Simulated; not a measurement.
# CuSbSe2: lattice vibrations and screening

The task, for CuSbSe2: relax to small forces and stress, get the zone-centre modes and read the electric field gradients at the nuclei.

Method: DFT PBE+D3(BJ), scalar-relativistic, plane waves, PAW.

1 further run of the same task is left out (set aside as unsound or not needed).

## Step 1: The system as given

Symmetry: Pnma, No. 62, orthorhombic system. The conventional cell has a = 6.325 Å, b = 3.972 Å, c = 14.710 Å, α = 90.00°, β = 90.00°, γ = 90.00°. Around Cu (site symmetry m) lie 4 Se at 2.38 to 2.40 Å. Sb (site symmetry m) has 3 Se at 2.63 to 2.74 Å in its first shell of neighbours. Se (site symmetry m) is surrounded by 2 Cu at 2.38 to 2.40 Å and 2 Sb at 2.74 Å. Se (site symmetry m) has 2 Cu at 2.40 Å and 1 Sb at 2.63 Å in its first shell of neighbours.

Coordinates:

```xyz
16
Lattice="6.3251 0.0000 0.0000 0.0000 3.9720 0.0000 0.0000 0.0000 14.7102" Properties=species:S:1:pos:R:3 pbc="T T T"
Cu    1.5561    2.9790    9.8706
Cu    4.7690    0.9930    4.8396
Cu    4.7187    2.9790   12.1947
Cu    1.6065    0.9930    2.5155
Sb    1.7783    2.9790    6.5645
Sb    1.3842    0.9930   13.9196
Sb    4.9409    2.9790    0.7906
Sb    4.5468    0.9930    8.1458
Se    5.5532    0.9930    2.5731
Se    5.5494    2.9790    5.9440
Se    0.7719    2.9790   12.1371
Se    2.3907    0.9930    4.7820
Se    2.3868    2.9790    1.4111
Se    0.7757    0.9930    8.7662
Se    3.9383    0.9930   13.2991
Se    3.9344    2.9790    9.9282
```

It goes back to an entry of the Materials Project, which need not be the stable form.

This cell was relaxed beforehand with the same method: volume 23.10 Å³/atom, gap on the mesh 0.44 eV.

## Step 2: Relaxing to 0.001 eV/Å

The response runs start from a cell at rest, found with their own mesh and filling of the bands.

File input.yaml:

```yaml
crystal:
  lattice:
    - [6.3251210746, 0.0, 0.0]
    - [0.0, 3.9720163789, 0.0]
    - [0.0, 0.0, 14.7102311578]
  atoms:
    - { symbol: Cu, position: [0.246020459, 0.75, 0.6710038951] }
    - { symbol: Cu, position: [0.753979541, 0.25, 0.3289961049] }
    - { symbol: Cu, position: [0.746020459, 0.75, 0.8289961049] }
    - { symbol: Cu, position: [0.253979541, 0.25, 0.1710038951] }
    - { symbol: Sb, position: [0.2811550044, 0.75, 0.4462518181] }
    - { symbol: Sb, position: [0.2188449956, 0.25, 0.9462518181] }
    - { symbol: Sb, position: [0.7811550044, 0.75, 0.0537481819] }
    - { symbol: Sb, position: [0.7188449956, 0.25, 0.5537481819] }
    - { symbol: Se, position: [0.8779666205, 0.25, 0.1749182141] }
    - { symbol: Se, position: [0.8773550672, 0.75, 0.4040719834] }
    - { symbol: Se, position: [0.1220333795, 0.75, 0.8250817859] }
    - { symbol: Se, position: [0.3779666205, 0.25, 0.3250817859] }
    - { symbol: Se, position: [0.3773550672, 0.75, 0.0959280166] }
    - { symbol: Se, position: [0.1226449328, 0.25, 0.5959280166] }
    - { symbol: Se, position: [0.6226449328, 0.25, 0.9040719834] }
    - { symbol: Se, position: [0.6220333795, 0.75, 0.6749182141] }
basis:
  ecutwfc: 420
kpoints:
  mp_grid: { grid: [6, 10, 4] }
hamiltonian:
  xc: pbe
  dispersion: d3bj
scf:
  occupations: { method: fixed }
output:
  forces: true
  stress: true
  eigenvalues: true
  write_density: true
  write_potential: true
  elf: true
  volumetric_format: npy
relax:
  adjacent_minimum: "off"
  f_tol: 0.001
  max_steps: 60
  cell: { stress_tol: 0.01 }
```

Launch:

```bash
$ dft run input.yaml --threads 8 --pin off --max-ram 22528MiB --backend cpu --events-out ev --progress --plain --runs-dir out
```

The program printed, shortened:

```text
Warning: RAYON_NUM_THREADS=8 ignored (pool sized by the plan → 8); use --threads N
[...]
Pseudopotentials: kind: paw
Pseudopotential: Cu, paw, valence charge 19, recommended cutoff 420 eV (normal), Cu.paw
Pseudopotential: Sb, paw, valence charge 15, recommended cutoff 420 eV (normal), Sb.paw
Pseudopotential: Se, paw, valence charge 16, recommended cutoff 420 eV (normal), Se.paw
Functional definition: PBE
[...]
Crystal: 16 atoms, lattice volume = 369.572 Å³
Basis set: ecut = 420 eV, 7237 PW (Γ), exchange–correlation on 90×54×200 points (8 copies of the dense FFT grid, shifted against one another)
Bands: 159, of which v1, the nominal top of the filled ones, is band 132 counted from 1 (131 counted from 0)
Symmetry: 8 space group operations
Space group: Pnma (ITA 62), of the structure as read, at distance tolerance 7.2e-5 Å
k-points: 72 of 240
[...]
SCF iter   1: F=—  HF=-96200.911050 eV  |F-HF|=—  |Δ(HF+E_count)|=         —  Δρ=1.91e-3  dr2=1.01e-2  ethr=1.77e-3  ⟨swp⟩=5.0  Hψ=35069  notcnv=0  defer=1758
[...]
relax step   1: F+E_penalty+E_count = -96200.91168273 eV  Δ(F+E_penalty+E_count) = +0.000e0 eV  max|allowed force component| = 3.658e-3 eV/Å  Δτ_max = 0.0000 Å  P = +0.004 GPa  Ω = 369.572 Å³  (9 SCF iters, dr2 threshold 1.00e-7 eV, accepted)
[...]
  F+E_penalty+E_count = -96200.91169497 eV   max|allowed force component| = 4.606e-4 eV/Å   (the final SCF, on the basis selected at the relaxed cell)
  cell:  # Å, volume = 369.6188 Å³
    - [6.325761275687959, 2.7159984705604628e-33, -5.092497132300867e-34]
    - [1.7055784834625855e-33, 3.9717978955384505, 5.470607464158985e-21]
    - [-1.1843537713041608e-33, 2.0260213628235488e-20, 14.71140527925836]
  atoms:
    - { symbol: Cu, position: [0.24594757496671718, 0.7499999999999999, 0.6710937952636861] }
    - { symbol: Cu, position: [0.7540524250332828, 0.25, 0.3289062047363139] }
    - { symbol: Cu, position: [0.7459475749667172, 0.7499999999999999, 0.8289062047363138] }
    - { symbol: Cu, position: [0.2540524250332828, 0.25, 0.1710937952636861] }
    - { symbol: Sb, position: [0.28105754482181927, 0.7499999999999999, 0.4462613344400962] }
    - { symbol: Sb, position: [0.21894245517818073, 0.25, 0.9462613344400963] }
    - { symbol: Sb, position: [0.7810575448218192, 0.7499999999999999, 0.05373866555990378] }
    - { symbol: Sb, position: [0.7189424551781807, 0.25, 0.5537386655599036] }
    - { symbol: Se, position: [0.8780268333653343, 0.25, 0.1749036576473305] }
    - { symbol: Se, position: [0.8773145646040094, 0.7499999999999999, 0.4040814080497645] }
    - { symbol: Se, position: [0.1219731666346657, 0.7499999999999999, 0.8250963423526695] }
    - { symbol: Se, position: [0.3780268333653343, 0.25, 0.32509634235266943] }
    - { symbol: Se, position: [0.3773145646040094, 0.7499999999999999, 0.09591859195023547] }
    - { symbol: Se, position: [0.12268543539599056, 0.25, 0.5959185919502354] }
    - { symbol: Se, position: [0.6226854353959905, 0.25, 0.9040814080497644] }
    - { symbol: Se, position: [0.6219731666346656, 0.7499999999999999, 0.6749036576473304] }
```

Run time: 11 min. Hardware: 8 threads of Intel Xeon at 2.50GHz (Skylake/Cascade Lake), shared host; peak memory 4.2 GiB.

The steps of the relaxation:

```
step  E - E(step 1) (eV/cell)  largest force component (eV/Å)  pressure (GPa)  volume (Å³)
   1                   0.0000                          0.0037            0.00       369.57
   2                   0.0000                          0.0055            0.00       369.65
   3                   0.0000                          0.0025            0.00       369.61
   4                   0.0000                          0.0005            0.00       369.62
   5                   0.0000                          0.0005            0.00       369.62
```

Step 1 is the start. Step 5 repeats the geometry before it on a plane-wave basis chosen anew for that cell, so its energy need not be comparable with the rows above. Step 2 was tried and not accepted.

|  | before | after | change |
| --- | --- | --- | --- |
| a (Å) | 6.325 | 6.326 | 0.0 % |
| b (Å) | 3.972 | 3.972 | 0.0 % |
| c (Å) | 14.710 | 14.711 | 0.0 % |
| volume (Å³/atom) | 23.10 | 23.10 | 0.0 % |
| shortest distance (Å) | 2.379 | 2.379 | 0.0 % |
| space group (0.01 Å) | Pnma | Pnma | same |

Forces and stress were held to the start's 8 operations: a distortion of lower symmetry was not tested.

Density in a lattice plane of the grid's cell (edges 6.33 and 14.71 Å, at 0.250 of the third edge), which holds Cu and Sb and Se.

Ten even steps from ' ' (0.01 e/Å³) to '@' (32.00 e/Å³):
```
    ++..            
            @@::    
                    
                    
                    
                    
                    
  @@::              
              ++..  
                    
                    
                    
        --    --==  
        --    ::::  
                    
    ::::          --
    --==          --
                    
                    
                    
```
Columns run along the first of these edges and rows up along the second, over one cell in 10 and 20 even steps from the bottom left corner. Atoms in the plane (fractional): Cu at (0.75, 0.33), Cu at (0.25, 0.17), Sb at (0.22, 0.95), Sb at (0.72, 0.55), Se at (0.88, 0.17), Se at (0.38, 0.33), Se at (0.12, 0.60), Se at (0.62, 0.90).

ELF in the same plane.

Ten even steps from '0' (0.00) to '9' (0.82):
```
6401589970
2423791670
0232389950
0000024310
0000000000
2431000000
8995002323
9167024237
8997064015
2761056443
0001102320
0037762211
1088492551
1189592342
5125751257
9234211895
9255110884
6221100377
0232000011
5644327610
```
Columns run along the first of these edges and rows up along the second, over one cell in 10 and 20 even steps from the bottom left corner. Atoms in the plane (fractional): Cu at (0.75, 0.33), Cu at (0.25, 0.17), Sb at (0.22, 0.95), Sb at (0.72, 0.55), Se at (0.88, 0.17), Se at (0.38, 0.33), Se at (0.12, 0.60), Se at (0.62, 0.90).

Both are smooth fields of the valence electrons: close to the nuclei they are not physical.

The highest ELF values outside the cores: 0.83 beside Se, off the lines to its neighbours, 0.8 Å from Se; 0.83 on the Se–Cu line, 0.9 Å from Se; 0.79 in the shell around Se, 0.8 Å from Se.

## Step 3: Phonons at the zone centre

File input.yaml:

```yaml
crystal:
  lattice:
    - [6.3257612757, 0.0, 0.0]
    - [0.0, 3.9717978955, 0.0]
    - [0.0, 0.0, 14.7114052793]
  atoms:
    - { symbol: Cu, position: [0.245947575, 0.75, 0.6710937953] }
    - { symbol: Cu, position: [0.754052425, 0.25, 0.3289062047] }
    - { symbol: Cu, position: [0.745947575, 0.75, 0.8289062047] }
    - { symbol: Cu, position: [0.254052425, 0.25, 0.1710937953] }
    - { symbol: Sb, position: [0.2810575448, 0.75, 0.4462613344] }
    - { symbol: Sb, position: [0.2189424552, 0.25, 0.9462613344] }
    - { symbol: Sb, position: [0.7810575448, 0.75, 0.0537386656] }
    - { symbol: Sb, position: [0.7189424552, 0.25, 0.5537386656] }
    - { symbol: Se, position: [0.8780268334, 0.25, 0.1749036576] }
    - { symbol: Se, position: [0.8773145646, 0.75, 0.404081408] }
    - { symbol: Se, position: [0.1219731666, 0.75, 0.8250963424] }
    - { symbol: Se, position: [0.3780268334, 0.25, 0.3250963424] }
    - { symbol: Se, position: [0.3773145646, 0.75, 0.095918592] }
    - { symbol: Se, position: [0.1226854354, 0.25, 0.595918592] }
    - { symbol: Se, position: [0.6226854354, 0.25, 0.904081408] }
    - { symbol: Se, position: [0.6219731666, 0.75, 0.6749036576] }
basis:
  ecutwfc: 420
kpoints:
  mp_grid: { grid: [6, 10, 4] }
hamiltonian:
  xc: pbe
  dispersion: d3bj
scf:
  occupations: { method: fixed }
output:
  eigenvalues: true
phonons:
  method: dfpt
  dielectric: true
  rigid_motions: translations
  eigenvectors: true
```

Launch:

```bash
$ dft run input.yaml --threads 8 --pin off --max-ram 22528MiB --backend cpu --events-out ev --progress --plain --runs-dir out
```

The program printed:

```text
Warning: RAYON_NUM_THREADS=8 ignored (pool sized by the plan → 8); use --threads N
Engine: dft, x86_64-unknown-linux-gnu
Pseudopotentials: kind: paw
Pseudopotential: Cu, paw, valence charge 19, recommended cutoff 420 eV (normal), Cu.paw
Pseudopotential: Sb, paw, valence charge 15, recommended cutoff 420 eV (normal), Sb.paw
Pseudopotential: Se, paw, valence charge 16, recommended cutoff 420 eV (normal), Se.paw
Functional definition: PBE
  parameter kappa = 0.804
  parameter beta = 0.06672455060314922
  exchange = pbe_x(kappa = kappa, mu = beta*pi^2/3)
  correlation = pbe_c(beta = beta)
Crystal: 16 atoms, lattice volume = 369.619 Å³
Basis set: ecut = 420 eV, 7237 PW (Γ), exchange–correlation on 96×60×200 points (8 copies of the dense FFT grid, shifted against one another)
Bands: 159, of which v1, the nominal top of the filled ones, is band 132 counted from 1 (131 counted from 0)
Symmetry: 8 space group operations
k-points: 124 of 240 (irreducible under 1 space group operation, time reversal used)
Non-local potential: Cu, projectors of the file, l = 0: 3, l = 1: 2, l = 2: 3, l = 3: 1
Non-local potential: Sb, projectors of the file, l = 0: 2, l = 1: 2, l = 2: 2, l = 3: 2
Non-local potential: Se, projectors of the file, l = 0: 2, l = 1: 2, l = 2: 3, l = 3: 1
PAW form: soft (Blöchl's): semilocal exchange-correlation on the pseudo side does not see the compensation charge
PAW one-centre angular grid: Cu, 590 points (default); XC on 64 Gauss nodes
PAW one-centre angular grid: Sb, 590 points (default); XC on 64 Gauss nodes
PAW one-centre angular grid: Se, 590 points (default); XC on 64 Gauss nodes
Initial density: superposition of atomic densities (neutral atoms: chi_scale 0, normalization atom), corrected by the library's trained network
Initial wavefunctions: pseudopotential atomic-orbital guess
Functional: x = pbe(κ = 0.804, μ = 0.2195149727645171), c = pbe(β = 0.06672455060314922)
SCF iter   1: F=—  HF=-96200.911155 eV  |F-HF|=—  |Δ(HF+E_count)|=         —  Δρ=1.91e-3  dr2=1.01e-2  ethr=1.77e-3  ⟨swp⟩=5.0  Hψ=60393  notcnv=0  defer=3030
preconditioner: auto → Resta (q_TF=auto, 2.579 Å⁻¹)  ε∞=6.1  [insulator: Δε(μ)=0.456 eV  Ē_g=9.040 eV  n_scr=114 (ndim 8)  ℏωp=20.4 eV  f_vac=0.060  ε∞_Penn≈6.1]
SCF iter   2: F=—  HF=-96200.911803 eV  |F-HF|=—  |Δ(HF+E_count)|=   6.48e-4  Δρ=1.64e-3  dr2=5.57e-3  ethr=3.81e-6  ⟨swp⟩=3.0  Hψ=39079  notcnv=0  defer=3094
SCF iter   3: F=—  HF=-96200.911419 eV  |F-HF|=—  |Δ(HF+E_count)|=   3.84e-4  Δρ=9.61e-4  dr2=2.59e-3  ethr=2.11e-6  ⟨swp⟩=2.0  Hψ=33735  notcnv=0  defer=3094
SCF iter   4: F=—  HF=-96200.911614 eV  |F-HF|=—  |Δ(HF+E_count)|=   1.96e-4  Δρ=3.72e-4  dr2=4.14e-4  ethr=9.81e-7  ⟨swp⟩=2.0  Hψ=20541  notcnv=0  defer=2619
SCF iter   5: F=—  HF=-96200.911755 eV  |F-HF|=—  |Δ(HF+E_count)|=   1.41e-4  Δρ=1.08e-4  dr2=3.60e-5  ethr=1.57e-7  ⟨swp⟩=2.0  Hψ=22569  notcnv=0  defer=2603
SCF iter   6: F=—  HF=-96200.911781 eV  |F-HF|=—  |Δ(HF+E_count)|=   2.52e-5  Δρ=3.18e-5  dr2=4.65e-6  ethr=1.37e-8  ⟨swp⟩=2.0  Hψ=29412  notcnv=0  defer=2603
SCF iter   7: F=—  HF=-96200.911694 eV  |F-HF|=—  |Δ(HF+E_count)|=   8.66e-5  Δρ=2.07e-5  dr2=1.55e-6  ethr=1.76e-9  ⟨swp⟩=2.0  Hψ=31487  notcnv=0  defer=2603
SCF iter   8: F=—  HF=-96200.911695 eV  |F-HF|=—  |Δ(HF+E_count)|=   7.65e-7  Δρ=6.17e-6  dr2=1.46e-7  ethr=5.88e-10  ⟨swp⟩=2.0  Hψ=23641  notcnv=0  defer=2603
SCF iter   9: F=—  HF=-96200.911695 eV  |F-HF|=—  |Δ(HF+E_count)|=   9.54e-8  Δρ=2.70e-6  dr2=2.33e-8  ethr=5.53e-11  ⟨swp⟩=2.0  Hψ=31497  notcnv=0  defer=2603
SCF iter  10: F=—  HF=-96200.911695 eV  |F-HF|=—  |Δ(HF+E_count)|=   1.48e-8  Δρ=1.51e-6  dr2=8.92e-9  ethr=8.81e-12  ⟨swp⟩=2.0  Hψ=31497  notcnv=0  defer=2603
SCF iter  11: F=—  HF=-96200.911695 eV  |F-HF|=—  |Δ(HF+E_count)|=   4.64e-9  Δρ=8.10e-7  dr2=2.19e-9  ethr=3.38e-12  ⟨swp⟩=3.0  Hψ=33098  notcnv=0  defer=2603
SCF iter  12: F=—  HF=-96200.911695 eV  |F-HF|=—  |Δ(HF+E_count)|=  9.31e-10  Δρ=4.11e-7  dr2=5.21e-10  ethr=1.00e-12  ⟨swp⟩=2.0  Hψ=22555  notcnv=0  defer=2603
SCF iter  13: F=-96200.911695 eV  HF=-96200.911695 eV  |F-HF|=1.02e-10  |Δ(HF+E_count)|=  1.46e-10  Δρ=1.69e-7  dr2=7.76e-11  ethr=1.00e-12  ⟨swp⟩=13.7  Hψ=143364  notcnv=0
SCF 1 converged in 13 iterations: F = -96200.911695 eV  dr2 = 7.76e-11
DFPT response loops at Γ: preconditioner auto → Resta (q_TF=auto, 2.579 Å⁻¹)  ε∞=11.6 (no band partly filled); β = 1.00, the filter's whole step (`scf.mixing.beta` (0.50) is not read by the response loops at its default; to damp them type it under 1.00, their step now; it binds the ground state too); Broyden in place of MSR1
the run's response loops start from zero, take more passes and end by a threshold: the memory limit or budget leaves too little room for the subspace of the ground state's own states beside the solves, or none could be made (phonons.method)
```

Run time: 3.2 h. Hardware: 8 threads of Intel Xeon at 2.50GHz (Skylake/Cascade Lake), shared host.

It was stopped at the time limit.

(Continued in part 2 of 2.)
